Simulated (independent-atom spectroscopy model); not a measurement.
Photoelectron survey of EuCuP

Material: EuCuP, density 6.99 g/cm³ (from a DFT-relaxed cell). Peak areas are calculated for a homogeneous solid (computed cross sections, dipole angular factors, TPP-2M paths, tabulated binding energies of the elements, no chemical shifts). The TPP-2M gap parameter is set to 0, which shortens the paths if the solid is an insulator. The tabulated P 2p energy lies about 5 eV above that of elemental phosphorus, near the values of phosphates. At this photon energy non-dipole terms are ignored and TPP-2M is extrapolated. Listed are full shells bound by more than 14 eV, with kinetic energy above 150 eV and area above 1 % of the strongest (a doublet is listed only if both partners pass the cuts on binding and kinetic energy, and then whole if its stronger partner passes 1 %); Auger lines and the 2s levels of N, O and F are left out, and shallow levels are bands in real solids.

Input settings:

```yaml
task: "xps"
elements: ["Eu", "Cu", "P"]
counts: [1, 1, 1]
density: 6.99   # g/cm^3
photon_energy: 2984.3   # eV
source_analyser_angle: 60   # deg
valence_electrons: 24
tpp_gap_parameter: 0.0   # eV
```

Conditions: photon energy 2984.3 eV, 60° between source and analyser.

```tsv
binding energy (eV)	assignment	relative intensity
22.0	Eu 5p	5.1
32.0	Eu 5s	1.9
75.1	Cu 3p3/2	6.0
77.3	Cu 3p1/2	3.2
122.5	Cu 3s	5.7
127.7	Eu 4d5/2	22.3
133.0	Eu 4d3/2	15.9
135.3	P 2p3/2	1.7
136.2	P 2p1/2	0.88
189.3	P 2s	5.4
257.0	Eu 4p3/2	22.9
284.0	Eu 4p1/2	11.8
360.0	Eu 4s	9.9
932.7	Cu 2p3/2	40.9
952.3	Cu 2p1/2	21.4
1096.7	Cu 2s	27.0
1127.5	Eu 3d5/2	100.0
1158.6	Eu 3d3/2	70.5
1481.0	Eu 3p3/2	64.8
1614.0	Eu 3p1/2	29.8
1800.0	Eu 3s	19.5
2145.5	P 1s	36.2
```
